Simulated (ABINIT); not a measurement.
# SnS2 (P6_3mc) in ABINIT: reference runs

Reference runs on SnS2: the cell as given and a disturbed copy.

Everything below comes from runs of ABINIT 10.8.3 (patched build). Logs are shortened: lines on timing, memory, paths and dates and some standing lists are left out, and cuts for length are marked. The log counts tension as positive stress, the text compression.

## Step 1: The structure

Symmetry: P6_3mc, No. 186, hexagonal system. Conventional cell: a = 3.676 Å, b = 3.676 Å, c = 12.339 Å, α = 90.00°, β = 90.00°, γ = 120.00°. Around Sn (site symmetry 3m) lie 6 S at 2.58 Å. Around S (site symmetry 3m) lie 3 Sn at 2.58 Å. Around S (site symmetry 3m) lie 3 Sn at 2.58 Å.

Measurements of this composition are mostly on another form, of space group No. 164.

## Step 2: Single point, PBE

The input, run.abi:

```
# Pseudopotentials
pp_dirpath "./"
pseudos "Sn.GGA_PBE-JTH.xml, S.GGA_PBE-JTH.xml"

# Structure
structure "poscar:POSCAR"
natom 6

# Plane-wave basis
ecut 22.0
pawecutdg 44.0

# k points
kptopt 1
ngkpt 8 8 3
nshiftk 1
shiftk 0.0 0.0 0.0

# Exchange and correlation
ixc 11

# Bands and occupations
nband 32
occopt 3
tsmear 0.05 eV

# SCF cycle
nstep 100
tolvrs 1.0e-9

# Output
iomode 3
prtwf 0
prtden 0
prteig 0
prtebands 0
enunit 1
```

The input, POSCAR:

```
SnS2
1.0
    3.6758468805      0.0000000000      0.0000000000
   -1.8379234402      3.1833767789      0.0000000000
    0.0000000000      0.0000000000     12.3389486200
Sn S
2 4
Direct
    0.6666666667      0.3333333333      0.1250100700  Sn
    0.3333333333      0.6666666667      0.6250100700  Sn
    0.0000000000      0.0000000000      0.5065878100  S
    0.0000000000      0.0000000000      0.0065878100  S
    0.3333333333      0.6666666667      0.2434041200  S
    0.6666666667      0.3333333333      0.7434041200  S
```

Potentials or basis: JTH PAW PBE v2.0.

Command:

```sh
abinit run.abi > log 2>&1
```

run.abo:

```text
.Version 10.8.3 of ABINIT
 Symmetries : space group P6_3 m c (#186); Bravais hP (primitive hexag.)
================================================================================
 Values of the parameters that define the memory need of the present run
     intxc =       0    ionmov =       0      iscf =      17    lmnmax =      18
     lnmax =       6     mgfft =     100  mpssoang =       3    mqgrid =    6963
     natom =       6  nloc_mem =       2    nspden =       1   nspinor =       1
    nsppol =       1      nsym =      12    n1xccc =       1    ntypat =       2
    occopt =       3   xclevel =       2
       mpw =        4837          nfft =       90000          nkpt =          20
 PAW method is used; the additional fine FFT grid is defined by:
   mgfftf=       144    nfftf =    291600
================================================================================
================================================================================

--------------------------------------------------------------------------------
------------- Echo of variables that govern the present computation ------------
--------------------------------------------------------------------------------
 -outvars: echo values of preprocessed input variables --------
            acell      1.0000000000E+00  1.0000000000E+00  1.0000000000E+00 Bohr
              amu      1.18710000E+02  3.20660000E+01
             ecut      2.20000000E+01 Hartree
           enunit           1
              ixc          11
         kptrlatt        8    0    0      0    8    0      0    0    3
          kptrlen      5.55707511E+01
            natom           6
            nband          32
            ngfft          30      30     100
          ngfftdg          45      45     144
             nkpt          20
            nstep         100
             nsym          12
           ntypat           2
           occopt           3
        pawecutdg      4.40000000E+01 Hartree
         pawxcdev           0
           prtden           0
        prtebands           0
           prteig           0
            prtwf           0
            rprim      6.9463438849E+00  0.0000000000E+00  0.0000000000E+00
                      -3.4731719424E+00  6.0157102677E+00  0.0000000000E+00
                       0.0000000000E+00  0.0000000000E+00  2.3317233573E+01
          spgroup         186
           tolvrs      1.00000000E-09
           tsmear      1.83746611E-03 Hartree
            typat      1  1  2  2  2  2
           useylm           1
           xangst      1.8379234403E+00  1.0611255930E+00  1.5424928307E+00
                       3.3333321398E-11  2.1222511859E+00  7.7119671407E+00
                       0.0000000000E+00  0.0000000000E+00  6.2507609591E+00
                       0.0000000000E+00  0.0000000000E+00  8.1286649108E-02
                       3.3333321398E-11  2.1222511859E+00  3.0033509306E+00
                       1.8379234403E+00  1.0611255930E+00  9.1728252406E+00
            xcart      3.4731719425E+00  2.0052367559E+00  2.9148890012E+00
                       6.2990848310E-11  4.0104735118E+00  1.4573505788E+01
                       0.0000000000E+00  0.0000000000E+00  1.1812226291E+01
                       0.0000000000E+00  0.0000000000E+00  1.5360950451E-01
                       6.2990848310E-11  4.0104735118E+00  5.6755107188E+00
                       3.4731719425E+00  2.0052367559E+00  1.7334127506E+01
             xred      6.6666666667E-01  3.3333333333E-01  1.2501007000E-01
                       3.3333333333E-01  6.6666666667E-01  6.2501007000E-01
                       0.0000000000E+00  0.0000000000E+00  5.0658781000E-01
                       0.0000000000E+00  0.0000000000E+00  6.5878100000E-03
                       3.3333333333E-01  6.6666666667E-01  2.4340412000E-01
                       6.6666666667E-01  3.3333333333E-01  7.4340412000E-01
            znucl       50.00000   16.00000

================================================================================

 chkinp: Checking input parameters for consistency.

================================================================================
== DATASET  1 ==================================================================

--- !DatasetInfo
iteration_state: {dtset: 1, }
dimensions: {natom: 6, nkpt: 20, mband: 32, nsppol: 1, nspinor: 1, nspden: 1, mpw: 4837, }
cutoff_energies: {ecut:  22.0, pawecutdg:  44.0, }
electrons: {nelect:   5.20000000E+01, charge:   0.00000000E+00, occopt:   3.00000000E+00, tsmear:   1.83746611E-03, }
meta: {optdriver: 0, ionmov: 0, optcell: 0, iscf: 17, paral_kgb: 0, }
...

 Exchange-correlation functional for the present dataset will be:
  GGA: Perdew-Burke-Ernzerhof functional - ixc=11
  J.P.Perdew, K.Burke, M.Ernzerhof, PRL 77, 3865 (1996)

 Real(R)+Recip(G) space primitive vectors, cartesian coordinates (Bohr,Bohr^-1):
 R(1)=  6.9463439  0.0000000  0.0000000  G(1)=  0.1439606  0.0831157  0.0000000
 R(2)= -3.4731719  6.0157103  0.0000000  G(2)=  0.0000000  0.1662314  0.0000000
 R(3)=  0.0000000  0.0000000 23.3172336  G(3)=  0.0000000  0.0000000  0.0428867
 Unit cell volume ucvol=  9.7436172E+02 bohr^3
 Angles (23,13,12)=  9.00000000E+01  9.00000000E+01  1.20000000E+02 degrees

 Coarse grid specifications (used for wave-functions):

 getcut: wavevector=  0.0000  0.0000  0.0000  ngfft=  30  30 100
         ecut(hartree)=     22.000   => boxcut(ratio)=   2.03117

 Fine grid specifications (used for densities):

 getcut: wavevector=  0.0000  0.0000  0.0000  ngfft=  45  45 144
[... 77 lines left out ...]
- [  3.3333E-01,   6.6667E-01,   2.4340E-01,  S]
- [  6.6667E-01,   3.3333E-01,   7.4340E-01,  S]
cartesian_forces: # hartree/bohr
- [  2.32177146E-30,  -8.80051224E-30,   2.32203060E-05, ]
- [ -1.70599729E-29,   4.71497643E-29,   2.32203060E-05, ]
- [  3.68455035E-29,  -2.07773683E-28,  -4.40838806E-03, ]
- [  2.32177146E-30,   1.70240373E-28,  -4.40838806E-03, ]
- [ -5.58234615E-29,   2.47696537E-29,   4.38516775E-03, ]
- [  3.13943879E-29,  -2.55855952E-29,   4.38516775E-03, ]
force_length_stats: {min:   2.32203060E-05, max:   4.40838806E-03, mean:   2.93892537E-03, }
...

 Integrated electronic density in atomic spheres:
 ------------------------------------------------
 Atom  Sphere_radius  Integrated_density
    1        2.51086         11.88791715
    2        2.51086         11.88791715
    3        1.90380          3.57108410
    4        1.90380          3.57108410
    5        1.90380          3.57134082
    6        1.90380          3.57134082

================================================================================

 ----iterations are completed or convergence reached----

 Mean square residual over all n,k,spin=   22.153E-07; max=  19.072E-05
 reduced coordinates (array xred) for    6 atoms
       0.666666666667      0.333333333333      0.125010070000
       0.333333333333      0.666666666667      0.625010070000
       0.000000000000      0.000000000000      0.506587810000
       0.000000000000      0.000000000000      0.006587810000
       0.333333333333      0.666666666667      0.243404120000
       0.666666666667      0.333333333333      0.743404120000
 rms dE/dt=  4.8329E-02; max dE/dt=  1.0276E-01; dE/dt below (all hartree)
    1       0.000000000000      0.000000000000     -0.000573778363
    2       0.000000000000     -0.000000000000     -0.000573778363
    3      -0.000000000000      0.000000000000      0.102759068920
    4       0.000000000000     -0.000000000000      0.102759068920
    5       0.000000000000     -0.000000000000     -0.102282325752
    6      -0.000000000000      0.000000000000     -0.102282325752

 cartesian coordinates (angstrom) at end:
    1      1.83792344026667     1.06112559296667     1.54249283071260
    2      0.00000000003333     2.12225118593333     7.71196714071260
    3      0.00000000000000     0.00000000000000     6.25076095910832
    4      0.00000000000000     0.00000000000000     0.08128664910832
    5      0.00000000003333     2.12225118593333     3.00335093057632
    6      1.83792344026667     1.06112559296667     9.17282524057631

 cartesian forces (hartree/bohr) at end:
    1      0.00000000000000    -0.00000000000000     0.00002322030597
    2     -0.00000000000000     0.00000000000000     0.00002322030597
    3      0.00000000000000    -0.00000000000000    -0.00440838805604
    4      0.00000000000000     0.00000000000000    -0.00440838805604
    5     -0.00000000000000     0.00000000000000     0.00438516775007
    6      0.00000000000000    -0.00000000000000     0.00438516775007
 frms,max,avg= 2.0726827E-03 4.4083881E-03   0.000E+00  0.000E+00  1.387E-06 h/b

 cartesian forces (eV/Angstrom) at end:
    1      0.00000000000000    -0.00000000000000     0.00119403614110
    2     -0.00000000000000     0.00000000000000     0.00119403614110
    3      0.00000000000000    -0.00000000000000    -0.22668842823316
    4      0.00000000000000     0.00000000000000    -0.22668842823316
    5     -0.00000000000000     0.00000000000000     0.22549439209206
    6      0.00000000000000    -0.00000000000000     0.22549439209206
 frms,max,avg= 1.0658163E-01 2.2668843E-01   0.000E+00  0.000E+00  7.133E-05 e/A
 length scales=  1.000000000000  1.000000000000  1.000000000000 bohr
              =  0.529177210544  0.529177210544  0.529177210544 angstroms
 Fermi (or HOMO) energy (eV) =   4.43434   Average Vxc (eV)=  -9.33235
 Eigenvalues (   eV  ) for nkpt=  20  k points:
 kpt#   1, nband= 32, wtk=  0.00521, kpt=  0.0000  0.0000  0.0000 (reduced coord)
 -17.13190  -17.13190  -17.13190  -17.13190  -17.09917  -17.09908  -17.07163  -17.07163
 -17.07163  -17.07163   -9.86693   -9.77206   -8.14088   -7.93224   -1.54707   -0.84638
   2.18008    3.06737    3.06737    3.12946    3.12946    3.45849    3.45849    3.53178
   3.53178    3.60890    5.67349    6.62748    7.38163    7.46300    9.00406    9.00949
 prteigrs : prtvol=0 or 1, do not print more k-points.

--- !EnergyTerms
iteration_state     : {dtset: 1, }
comment             : Components of total free energy in Hartree
kinetic             :  4.13382012512147E+01
hartree             :  7.70779106303535E+01
xc                  : -2.84290805646424E+01
Ewald energy        : -1.10358701920642E+02
psp_core            :  3.43595278414152E+00
local_psp           : -2.03539545554971E+02
PAW spherical_terms :  3.96708978816906E+01
internal            : -1.80804365492855E+02
'-kT*entropy'       : -4.74517467155218E-09
total_energy        : -1.80804365497601E+02
total_energy_eV     : -4.91993742451473E+03
...

--- !EnergyTermsDC
iteration_state     : {dtset: 1, }
comment             : '"Double-counting" decomposition of free energy'
band_energy         : -1.38640271630876E+01
Ewald energy        : -1.10358701920642E+02
psp_core            :  3.43595278414152E+00
xc_dc               : -8.13160679599354E+01
PAW spherical_terms :  2.12984730498057E+01
internal            : -1.80804371209718E+02
'-kT*entropy'       : -4.74517467155218E-09
total_energy_dc     : -1.80804371214463E+02
total_energy_dc_eV  : -4.91993758007848E+03
...

--- !EnergyTermsWithPAWCore
iteration_state     : {dtset: 1, }
comment             : 'Components of total free energy, including PAW core contributions'
Total energy        : -1.39515445181646E+04
Total energy DC     : -1.39515445238815E+04
Total energy (eV)   : -3.79640866611777E+05
Total energy DC (eV): -3.79640866767341E+05
...

 Cartesian components of stress tensor (hartree/bohr^3)
  sigma(1 1)= -7.24052475E-05  sigma(3 2)=  0.00000000E+00
  sigma(2 2)= -7.24052474E-05  sigma(3 1)=  0.00000000E+00
  sigma(3 3)= -8.17864273E-05  sigma(2 1)= -5.42499456E-14

-Cartesian components of stress tensor (GPa)         [Pressure=  2.2222E+00 GPa]
- sigma(1 1)= -2.13023593E+00  sigma(3 2)=  0.00000000E+00
- sigma(2 2)= -2.13023592E+00  sigma(3 1)=  0.00000000E+00
- sigma(3 3)= -2.40623977E+00  sigma(2 1)= -1.59608850E-09

== END DATASET(S) ==============================================================
================================================================================

 -outvars: echo values of variables after computation  --------
            acell      1.0000000000E+00  1.0000000000E+00  1.0000000000E+00 Bohr
           etotal     -1.8080437121E+02
            fcart      2.3217714554E-30 -8.8005122431E-30  2.3220305968E-05
                      -1.7059972868E-29  4.7149764269E-29  2.3220305968E-05
                       3.6845503531E-29 -2.0777368309E-28 -4.4083880560E-03
                       2.3217714554E-30  1.7024037260E-28 -4.4083880560E-03
                      -5.5823461514E-29  2.4769653665E-29  4.3851677501E-03
                       3.1394387940E-29 -2.5585595197E-29  4.3851677501E-03
            rprim      6.9463438849E+00  0.0000000000E+00  0.0000000000E+00
                      -3.4731719424E+00  6.0157102677E+00  0.0000000000E+00
                       0.0000000000E+00  0.0000000000E+00  2.3317233573E+01
           strten     -7.2405247483E-05 -7.2405247407E-05 -8.1786427306E-05
                       0.0000000000E+00  0.0000000000E+00 -5.4249945594E-14
           xangst      1.8379234403E+00  1.0611255930E+00  1.5424928307E+00
                       3.3333321398E-11  2.1222511859E+00  7.7119671407E+00
                       0.0000000000E+00  0.0000000000E+00  6.2507609591E+00
                       0.0000000000E+00  0.0000000000E+00  8.1286649108E-02
                       3.3333321398E-11  2.1222511859E+00  3.0033509306E+00
                       1.8379234403E+00  1.0611255930E+00  9.1728252406E+00
             xred      6.6666666667E-01  3.3333333333E-01  1.2501007000E-01
                       3.3333333333E-01  6.6666666667E-01  6.2501007000E-01
                       0.0000000000E+00  0.0000000000E+00  5.0658781000E-01
                       0.0000000000E+00  0.0000000000E+00  6.5878100000E-03
                       3.3333333333E-01  6.6666666667E-01  2.4340412000E-01
                       6.6666666667E-01  3.3333333333E-01  7.4340412000E-01
 Calculation completed.
```

Run time: 2.6 min. Hardware: 1 thread of Arm Neoverse V1, shared host; peak memory 0.24 GiB.

What came out:

| Property | Result |
| --- | --- |
| Free energy | -4919.9376 eV |
| Pressure | 2.2 GPa |
| Largest force | 0.227 eV/Å |
| Band gap on the k mesh | 1.41 eV, indirect (least direct gap 1.62 eV) |
| Valence electrons inside the program's atomic spheres | Sn 11.89; S 3.57 |

Forces in eV/Å, atoms in the order of the input:
```
Sn   0.000  0.000  0.001
Sn   0.000  0.000  0.001
S    0.000  0.000 -0.227
S    0.000  0.000 -0.227
S    0.000  0.000  0.225
S    0.000  0.000  0.225
```

Caveat: spin-orbit coupling is left out, which moves the levels of the heavy elements; an odd mesh through Γ misses points on the zone boundary, where band edges often lie; this functional lacks dispersion, which binds the layers, so the pressure and a relaxed spacing across them are unreliable.

## Step 3: Single point, PBE (atoms moved at random, drawn with an rms of 0.05 Å)

Edit run.abi of step 2 so:

```diff
@@ -5,4 +5,21 @@
 # Structure
-structure "poscar:POSCAR"
+acell 3*1.0 Angstrom
+rprim
+     3.6758468805     0.0000000000     0.0000000000
+    -1.8379234402     3.1833767789     0.0000000000
+     0.0000000000     0.0000000000    12.3389486200
+ntypat 2
+znucl 50 16
 natom 6
+typat 1 1 2 2 2 2
+xred
+     0.6468630000     0.3232870000     0.1255640000
+     0.3284990000     0.6617020000     0.6229340000
+    -0.0110140000    -0.0169660000     0.5095440000
+    -0.0059920000    -0.0179620000     0.0045970000
+     0.3394310000     0.6660380000     0.2432130000
+     0.6716550000     0.3393340000     0.7453850000
+chkprim 0
+chksymtnons 0
+tolsym 1.0e-6
 
@@ -24,3 +41,3 @@
 occopt 3
-tsmear 0.05 eV
+tsmear 0.00183747
 
@@ -36,2 +53,3 @@
 prtebands 0
-enunit 1
+enunit 2
+prtvol 2
```

Potentials or basis: JTH PAW PBE v2.0.

Command:

```sh
abinit run.abi > log 2>&1
```

Run time: 13 min. Hardware: 1 thread of Arm Neoverse V1, shared host; peak memory 0.52 GiB.

It converged, with:

```
Free energy                                           : -4919.8790 eV
Pressure                                              : 2.2 GPa
Largest force                                         : 1.017 eV/Å
Band gap on the k mesh                                : 1.35 eV, indirect (least direct gap 1.58 eV)
Valence electrons inside the program's atomic spheres : Sn 11.89, 11.90; S 3.58, 3.55, 3.56, 3.54
```

Forces in eV/Å, atoms in the order of the input:
```
Sn   0.416  0.021 -0.400
Sn   0.045 -0.055  1.015
S    0.013  0.202 -0.837
S   -0.159  0.092  0.076
S   -0.260 -0.106  0.356
S   -0.055 -0.153 -0.210
```

Stress tensor (GPa, compression positive):
```
 2.27 -0.04 -0.23
-0.04  2.14 -0.84
-0.23 -0.84  2.32
```

Levels at points of the mesh, in eV from the valence-band top:
| k point | band 22 | band 23 | band 24 | band 25 | band 26 | band 27 | band 28 | band 29 | band 30 | band 31 |
| --- | --- | --- | --- | --- | --- | --- | --- | --- | --- | --- |
| (0.00, 0.00, 0.00) | -0.22 | -0.15 | -0.11 | -0.10 | -0.05 | 1.93 | 2.87 | 3.71 | 3.76 | 5.17 |
| (0.50, 0.00, 0.00) | -2.01 | -0.73 | -0.43 | -0.34 | -0.22 | 1.38 | 1.65 | 4.52 | 4.81 | 5.99 |
| (0.00, 0.50, 0.00) | -1.97 | -0.74 | -0.43 | -0.35 | -0.23 | 1.36 | 1.64 | 4.51 | 4.85 | 5.97 |
| (0.50, 0.50, 0.00) | -1.98 | -0.77 | -0.43 | -0.31 | -0.23 | 1.35 | 1.68 | 4.48 | 4.85 | 6.03 |

Caveat: spin-orbit coupling is left out, which moves the levels of the heavy elements; an odd mesh through Γ misses points on the zone boundary, where band edges often lie.
